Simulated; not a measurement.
# Step by step: HBr, 15 steps of 0.5 fs from 500 K

Level of theory: DFT, LDA, all-electron LAPW, scalar-relativistic.

Command: `dft run input.yaml --threads 2 --pin off --max-ram 6144MiB --backend cpu --events-out ev --progress --plain --runs-dir out` The run took 14 min on 2 threads of Arm Neoverse V1, on a shared host, peak memory 2.5 GiB.

```yaml
crystal:
  lattice:
    - [3.06, -2.72, 0.0]
    - [3.06, 2.72, 0.0]
    - [0.0, 0.0, 5.614]
  atoms:
    - { symbol: H, position: [0.925, 0.075, 0.179] }
    - { symbol: H, position: [0.075, 0.925, 0.679] }
    - { symbol: Br, position: [0.75, 0.25, 0.0] }
    - { symbol: Br, position: [0.25, 0.75, 0.5] }
kpoints:
  mp_grid: { grid: [5, 5, 4] }
scf:
  occupations: { method: fermi_dirac, width: 0.08 }
hamiltonian:
  xc: lda
  pseudopotentials: { kind: all_electron, lapw: { basis_error: 0.001 } }
output:
  forces: true
  stress: true
md:
  timestep: 0.5
  n_steps: 15
  ensemble: nve
  temperature: 500
  initial_velocities: maxwell_boltzmann
  seed: 784774
```

The geometry is COD entry 1538548, unchecked; take it as a test cell.

Each frame lists Cartesian positions (Å) and forces (eV/Å). Free energies count from the first step, -141703.7577 eV.

Step 0 (t = 0.0 fs): E = 0.0 meV, T = 500 K, conserved energy 0.0 meV

```
H     3.0600   -2.3120    1.0049     0.000  -1.285   1.339
H     3.0600    2.3120    3.8119     0.000   1.285   1.339
Br    3.0600   -1.3600    0.0000     0.000   1.188  -1.339
Br    3.0600    1.3600    2.8070     0.000  -1.188  -1.339
```

Step 1 (t = 0.5 fs): E = +8.4 meV, T = 479 K, conserved energy +0.2 meV

```
H     3.0665   -2.3245    0.9996     0.007  -1.221   1.266
H     3.0507    2.2978    3.8147    -0.012   1.426   1.500
Br    3.0596   -1.3607    0.0012    -0.008   1.127  -1.258
Br    3.0604    1.3610    2.8058     0.013  -1.332  -1.508
```

Step 2 (t = 1.0 fs): E = +0.5 meV, T = 499 K, conserved energy 0.0 meV

```
H     3.0730   -2.3400    0.9973     0.012  -1.076   1.113
H     3.0414    2.2870    3.8211    -0.025   1.465   1.555
Br    3.0592   -1.3614    0.0024    -0.015   0.980  -1.097
Br    3.0608    1.3620    2.8046     0.028  -1.370  -1.571
```

Step 3 (t = 1.5 fs): E = -21.7 meV, T = 555 K, conserved energy -0.3 meV

```
H     3.0795   -2.3580    0.9976     0.013  -0.866   0.902
H     3.0320    2.2798    3.8312    -0.036   1.400   1.493
Br    3.0588   -1.3620    0.0035    -0.017   0.765  -0.878
Br    3.0613    1.3630    2.8033     0.040  -1.299  -1.517
```

Step 4 (t = 2.0 fs): E = -52.7 meV, T = 634 K, conserved energy -0.8 meV

```
H     3.0860   -2.3781    1.0001     0.010  -0.615   0.660
H     3.0225    2.2758    3.8449    -0.040   1.242   1.322
Br    3.0584   -1.3626    0.0046    -0.016   0.504  -0.628
Br    3.0617    1.3639    2.8020     0.046  -1.131  -1.355
```

Step 5 (t = 2.5 fs): E = -84.7 meV, T = 715 K, conserved energy -1.3 meV

```
H     3.0926   -2.3997    1.0042     0.003  -0.347   0.413
H     3.0129    2.2749    3.8618    -0.038   1.019   1.064
Br    3.0581   -1.3632    0.0057    -0.011   0.221  -0.371
Br    3.0621    1.3648    2.8007     0.046  -0.893  -1.106
```

Step 6 (t = 3.0 fs): E = -110.5 meV, T = 781 K, conserved energy -1.6 meV

```
H     3.0992   -2.4220    1.0093    -0.008  -0.082   0.180
H     3.0033    2.2764    3.8812    -0.027   0.761   0.751
Br    3.0577   -1.3638    0.0068    -0.003  -0.062  -0.128
Br    3.0626    1.3657    2.7993     0.037  -0.616  -0.804
```

Step 7 (t = 3.5 fs): E = -125.1 meV, T = 818 K, conserved energy -1.7 meV

```
H     3.1057   -2.4446    1.0148    -0.021   0.163  -0.025
H     2.9936    2.2797    3.9024    -0.009   0.497   0.417
Br    3.0573   -1.3644    0.0079     0.007  -0.330   0.088
Br    3.0630    1.3665    2.7978     0.023  -0.329  -0.481
```

Step 8 (t = 4.0 fs): E = -126.2 meV, T = 821 K, conserved energy -1.6 meV

```
H     3.1122   -2.4668    1.0203    -0.036   0.379  -0.195
H     2.9838    2.2842    3.9246     0.015   0.250   0.090
Br    3.0569   -1.3650    0.0090     0.018  -0.574   0.270
Br    3.0634    1.3673    2.7964     0.003  -0.055  -0.165
```

Step 9 (t = 4.5 fs): E = -114.4 meV, T = 791 K, conserved energy -1.4 meV

```
H     3.1187   -2.4881    1.0253    -0.051   0.564  -0.329
H     2.9741    2.2893    3.9470     0.042   0.034  -0.211
Br    3.0565   -1.3656    0.0101     0.029  -0.787   0.415
Br    3.0639    1.3681    2.7950    -0.019   0.190   0.125
```

Step 10 (t = 5.0 fs): E = -92.2 meV, T = 735 K, conserved energy -1.2 meV

```
H     3.1250   -2.5081    1.0295    -0.067   0.715  -0.429
H     2.9645    2.2945    3.9689     0.070  -0.145  -0.475
Br    3.0561   -1.3663    0.0112     0.040  -0.970   0.526
Br    3.0643    1.3690    2.7936    -0.043   0.399   0.377
```

Step 11 (t = 5.5 fs): E = -63.1 meV, T = 660 K, conserved energy -0.9 meV

```
H     3.1311   -2.5263    1.0327    -0.082   0.836  -0.499
H     2.9551    2.2993    3.9897     0.099  -0.285  -0.697
Br    3.0557   -1.3670    0.0123     0.049  -1.121   0.606
Br    3.0647    1.3698    2.7921    -0.066   0.570   0.590
```

Step 12 (t = 6.0 fs): E = -30.7 meV, T = 578 K, conserved energy -0.7 meV

```
H     3.1370   -2.5425    1.0347    -0.096   0.930  -0.544
H     2.9459    2.3035    4.0088     0.126  -0.392  -0.879
Br    3.0553   -1.3677    0.0134     0.058  -1.244   0.660
Br    3.0651    1.3707    2.7907    -0.088   0.705   0.762
```

Step 13 (t = 6.5 fs): E = +1.3 meV, T = 495 K, conserved energy -0.5 meV

```
H     3.1428   -2.5566    1.0353    -0.108   1.000  -0.568
H     2.9370    2.3067    4.0258     0.151  -0.469  -1.024
Br    3.0549   -1.3684    0.0146     0.065  -1.339   0.693
Br    3.0656    1.3716    2.7894    -0.107   0.808   0.899
```

Step 14 (t = 7.0 fs): E = +30.3 meV, T = 421 K, conserved energy -0.4 meV

```
H     3.1482   -2.5682    1.0347    -0.120   1.049  -0.578
H     2.9284    2.3088    4.0404     0.174  -0.522  -1.136
Br    3.0546   -1.3692    0.0157     0.071  -1.409   0.709
Br    3.0660    1.3725    2.7880    -0.125   0.882   1.005
```

Step 15 (t = 7.5 fs): E = +54.0 meV, T = 360 K, conserved energy -0.3 meV

```
H     3.1534   -2.5773    1.0326    -0.129   1.080  -0.575
H     2.9203    2.3096    4.0522     0.194  -0.558  -1.221
Br    3.0542   -1.3700    0.0169     0.076  -1.455   0.711
Br    3.0664    1.3734    2.7867    -0.141   0.932   1.085
```

Problem. What is the mean temperature over the last 8 frames?

Solution. 608 K; so short a run of so small a cell isn't equilibrated.
